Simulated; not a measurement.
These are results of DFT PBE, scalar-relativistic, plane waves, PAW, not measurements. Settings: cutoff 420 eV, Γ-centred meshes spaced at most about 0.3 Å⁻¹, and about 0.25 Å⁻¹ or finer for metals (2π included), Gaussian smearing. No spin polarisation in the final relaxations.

All energies are static (0 K, no zero-point motion). Lower structures may exist.

**Question.** Order these relaxed structures of NbC by energy, lowest first, with the energy over the lowest of them.
1.

Space group F-43m (No. 216). a = 4.840 Å, b = 4.840 Å, c = 4.840 Å, α = 90.00°, β = 90.00°, γ = 90.00°
```csv
atom,site,symmetry,x,y,z
Nb,4d,-43m,0.2500,0.2500,0.7500
C,4b,-43m,0.5000,0.0000,0.0000
```

2.

Space group Fm-3m (No. 225). a = 4.485 Å, b = 4.485 Å, c = 4.485 Å, α = 90.00°, β = 90.00°, γ = 90.00°
```json
{"atom": "Nb", "site": "4a", "symmetry": "m-3m", "x": "0.0000", "y": "0.0000", "z": "0.0000"}
{"atom": "C", "site": "4b", "symmetry": "m-3m", "x": "0.5000", "y": "0.0000", "z": "0.0000"}
```

3.

Space group P6_3/mmc (No. 194). a = 3.119 Å, b = 3.119 Å, c = 5.344 Å, α = 90.00°, β = 90.00°, γ = 120.00°
```tsv
atom	site	symmetry	x	y	z
Nb	2c	-6m2	0.6667	0.3333	0.7500
C	2a	-3m.	0.0000	0.0000	0.0000
```

**Answer.** 2 (0 meV/atom), 3 (100 meV/atom), 1 (573 meV/atom). Forms: 2 rock salt type, Fm-3m; 3 anti-nickel arsenide type, P6_3/mmc; 1 zinc blende type, F-43m. Counting C atoms around Nb (those within 1.25 times the shortest such distance or 1.15 times the sum of covalent radii): cell 2 has Nb 6; cell 3 has Nb 6; cell 1 has Nb 4.

The Fm-3m cell at 11.3 Å³/atom was relaxed from a cell as deposited in COD. The P6_3/mmc cell at 11.3 Å³/atom was relaxed from a Materials Project cell. With atoms moved at random, Fm-3m came back. Other cells relaxed within their symmetry can be saddle points. Some structure types and database cells were kept out of the candidates from the start, so a known form may be missing.

Timing: 3 of the runs behind this (PBE cell relaxation; inputs of 2 to 4 atoms) took 38 to 67 s of wall time each, on one thread of Intel Xeon at 2.7 GHz. Launch command: `dft run input.yaml --threads 1 --pin off --max-ram 2560MiB --backend cpu --events-out ev --progress --plain --runs-dir out`. The hosts were shared, so the times are rough. The program was a development build.
